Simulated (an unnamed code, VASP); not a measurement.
# Nb2N: VASP beside the unnamed code

Contents of INCAR:

```
SYSTEM = Nb2N
ALGO = Fast ; EDIFF = 1E-6
ENCUT = 520 ; GGA = PE
ISIF = 2 ; ISMEAR = -1
LASPH = .True. ; LCHARG = .False.
LREAL = .False. ; LWAVE = .False.
NELM = 80 ; PREC = Accurate
SIGMA = 0.05
```

KPOINTS

```
k-points
0
Gamma
  10 10 6
  0 0 0
```

POSCAR

```
Nb2N
1.0
    3.1574200603      0.0315742006      0.0000000000
   -1.5513659703      2.7186188823      0.0000000000
    0.0000000000      0.0000000000      4.8566930000
Nb N
2 1
Direct
    0.3333333333      0.6666666667      0.7475800000
    0.6666666667      0.3333333333      0.2524200000
    0.0000000000      0.0000000000      0.5000000000
```

The input input.yaml:

```yaml
crystal:
  lattice:
    - [3.1574200603, 0.0315742006, 0.0]
    - [-1.5513659703, 2.7186188823, 0.0]
    - [0.0, 0.0, 4.856693]
  atoms:
    - { symbol: Nb, position: [0.3333333333, 0.6666666667, 0.74758] }
    - { symbol: Nb, position: [0.6666666667, 0.3333333333, 0.25242] }
    - { symbol: "N", position: [0.0, 0.0, 0.5] }
hamiltonian:
  xc: pbe
  pseudopotentials: { kind: paw }
kpoints:
  mp_grid: { grid: [10, 10, 6] }
scf:
  occupations: { method: fermi_dirac, width: 0.05 }
output:
  forces: true
  stress: true
  eigenvalues: true
  write_density: true
  write_potential: true
  elf: true
  volumetric_format: npy
```

Change from the starting cell: strain = 0.02.

Alike in both runs: task single point; functional PBE; k mesh 10 × 10 × 6; occupations fermi-dirac, width 0.05 eV; no spin polarisation.

|  | VASP | unnamed code |
| --- | --- | --- |
| version | VASP 6.6.1 | unnamed code |
| potentials or method | VASP PAW PBE potentials, release 64 (Nb_sv, N) | unnamed-code PAW |
| plane-wave cutoff (eV) | 520 | 420 |
| valence electrons in the cell | 31 | 31 |

```csv
,VASP,unnamed code,unnamed code less VASP
gap on the k mesh at the Fermi level (eV),none,none,-
pressure (GPa),-3.7,-3.3,+0.44
largest component of the traceless stress (GPa),2.87,2.87,+0.003
rms of the force components (eV/Å),0.110,0.107,-0.0027
```

Atom by atom the forces differ by 0.003 eV/Å (rms over components). A gap of «none» marks a metal or a gap that the smearing closes.

Cost of the runs:

- unnamed code: 6.9 s of wall time on 2 threads of an Arm Neoverse V2, started by `dft run input.yaml --threads 2 --pin off --max-ram 5632MiB --backend cpu --events-out ev --progress --plain --runs-dir out`.

Each time is that of a single run on a shared host, so it is rough. A time includes anything else that the run computed. The unnamed code was a development build. These times show the scale of the cost.
